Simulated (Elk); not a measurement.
Band structure of TiNi

```
Ti Ni
1.0
     3.01500    0.00000    0.00000
     0.00000    3.01500    0.00000
     0.00000    0.00000    3.01500
Ti Ni
1 1
Direct
  0.50000 0.50000 0.50000
  0.00000 0.00000 0.00000
```

Atoms are numbered in the order listed.

Conventional cell: a = 3.015 Å, b = 3.015 Å, c = 3.015 Å, α = 90.00°, β = 90.00°, γ = 90.00°. Ti (atom 1) is surrounded by 8 Ni at 2.61 Å. Around Ni (atom 2) lie 8 Ti at 2.61 Å.

The cell comes from COD entry 1100132, which wasn't checked; take it as a given geometry.

Level of theory: DFT, PBE, all-electron APW+lo, Dirac cores, scalar-relativistic bands with second-variational spin-orbit coupling (Elk 11.2.3 with local patches).

Settings: a Γ-centred 11×11×11 k mesh, Fermi–Dirac smearing of 0.0816 eV, R·Kmax = 8 on the mean sphere radius, lmax = 10, spin-polarised from start moments Ni2 up (the moments died away, and the run ended non-magnetic); no run of a second program bears this one out, and levels, gaps and moments can depend on Elk's basis and start; second-variational spin–orbit splittings of p shells run somewhat low.

Points in fractions of the reciprocal vectors of this cell: Γ (0, 0, 0), X (0, 0.5, 0), M (0.5, 0.5, 0), R (0.5, 0.5, 0.5). The path joins them by straight lines in the order Γ–X–M–Γ–R–X–R–M; legs that retrace an earlier one aren't tabulated. Energies are in eV from the Fermi level.

Task: Metal or insulator at this level of theory?

Result: No gap opens: metallic or semimetallic.

Task: Tabulate bands 28 to 33, counted from the lowest band of the run, along the path.

Result: 
```json
{"k (1/Å)": "0.00", "point": "Γ", "band 28": "0.46", "band 29": "0.46", "band 30": "0.46", "band 31": "2.51", "band 32": "2.51", "band 33": "2.51"}
{"k (1/Å)": "0.35", "point": "", "band 28": "0.25", "band 29": "0.51", "band 30": "0.51", "band 31": "1.91", "band 32": "1.91", "band 33": "1.95"}
{"k (1/Å)": "0.69", "point": "", "band 28": "-0.30", "band 29": "0.14", "band 30": "0.14", "band 31": "1.00", "band 32": "1.00", "band 33": "1.04"}
{"k (1/Å)": "1.04", "point": "X", "band 28": "-0.68", "band 29": "-0.59", "band 30": "-0.59", "band 31": "0.62", "band 32": "0.62", "band 33": "0.65"}
{"k (1/Å)": "1.30", "point": "", "band 28": "-0.70", "band 29": "-0.35", "band 30": "-0.35", "band 31": "0.81", "band 32": "0.81", "band 33": "0.94"}
{"k (1/Å)": "1.56", "point": "", "band 28": "-0.82", "band 29": "0.31", "band 30": "0.31", "band 31": "0.99", "band 32": "0.99", "band 33": "1.53"}
{"k (1/Å)": "1.82", "point": "", "band 28": "-0.40", "band 29": "0.79", "band 30": "0.79", "band 31": "0.86", "band 32": "0.86", "band 33": "2.04"}
{"k (1/Å)": "2.08", "point": "M", "band 28": "0.42", "band 29": "0.43", "band 30": "0.43", "band 31": "0.91", "band 32": "0.91", "band 33": "2.24"}
{"k (1/Å)": "2.45", "point": "", "band 28": "-0.03", "band 29": "0.55", "band 30": "0.55", "band 31": "0.86", "band 32": "0.86", "band 33": "1.86"}
{"k (1/Å)": "2.82", "point": "", "band 28": "0.18", "band 29": "0.53", "band 30": "0.53", "band 31": "0.65", "band 32": "0.65", "band 33": "1.38"}
{"k (1/Å)": "3.19", "point": "", "band 28": "0.34", "band 29": "0.48", "band 30": "0.48", "band 31": "1.78", "band 32": "1.78", "band 33": "1.90"}
{"k (1/Å)": "3.56", "point": "Γ", "band 28": "0.46", "band 29": "0.46", "band 30": "0.46", "band 31": "2.51", "band 32": "2.51", "band 33": "2.51"}
{"k (1/Å)": "3.92", "point": "", "band 28": "0.41", "band 29": "0.42", "band 30": "0.42", "band 31": "1.71", "band 32": "1.71", "band 33": "2.22"}
{"k (1/Å)": "4.28", "point": "", "band 28": "0.45", "band 29": "0.47", "band 30": "0.47", "band 31": "1.20", "band 32": "1.20", "band 33": "1.55"}
{"k (1/Å)": "4.64", "point": "", "band 28": "0.03", "band 29": "0.05", "band 30": "0.05", "band 31": "1.64", "band 32": "1.64", "band 33": "1.65"}
{"k (1/Å)": "5.00", "point": "", "band 28": "-0.81", "band 29": "-0.78", "band 30": "-0.78", "band 31": "2.55", "band 32": "2.55", "band 33": "2.55"}
{"k (1/Å)": "5.36", "point": "R", "band 28": "-1.20", "band 29": "-1.20", "band 30": "-1.20", "band 31": "3.05", "band 32": "3.05", "band 33": "3.05"}
{"k (1/Å)": "5.66", "point": "", "band 28": "-1.09", "band 29": "-0.84", "band 30": "-0.84", "band 31": "2.57", "band 32": "2.57", "band 33": "2.85"}
{"k (1/Å)": "5.95", "point": "", "band 28": "-0.95", "band 29": "-0.24", "band 30": "-0.24", "band 31": "1.60", "band 32": "1.60", "band 33": "2.35"}
{"k (1/Å)": "6.25", "point": "", "band 28": "-0.82", "band 29": "0.27", "band 30": "0.27", "band 31": "0.59", "band 32": "0.59", "band 33": "2.13"}
{"k (1/Å)": "6.54", "point": "", "band 28": "-0.69", "band 29": "-0.27", "band 30": "-0.27", "band 31": "0.55", "band 32": "0.55", "band 33": "1.29"}
{"k (1/Å)": "6.84", "point": "X", "band 28": "-0.68", "band 29": "-0.59", "band 30": "-0.59", "band 31": "0.62", "band 32": "0.62", "band 33": "0.65"}
{"k (1/Å)": "8.31", "point": "R", "band 28": "-1.20", "band 29": "-1.20", "band 30": "-1.20", "band 31": "3.05", "band 32": "3.05", "band 33": "3.05"}
{"k (1/Å)": "8.66", "point": "", "band 28": "-1.20", "band 29": "-0.86", "band 30": "-0.86", "band 31": "2.27", "band 32": "2.27", "band 33": "3.03"}
{"k (1/Å)": "9.00", "point": "", "band 28": "-0.56", "band 29": "-0.55", "band 30": "-0.55", "band 31": "1.26", "band 32": "1.26", "band 33": "2.99"}
{"k (1/Å)": "9.35", "point": "M", "band 28": "0.42", "band 29": "0.43", "band 30": "0.43", "band 31": "0.91", "band 32": "0.91", "band 33": "2.24"}
```

Timing: the Elk run behind this (2 atoms in its input) took 21 min of wall time on one thread of Arm Neoverse N1. Launch command: `OMP_NUM_THREADS=1 elk`. The host was shared with other jobs, which can slow a run.
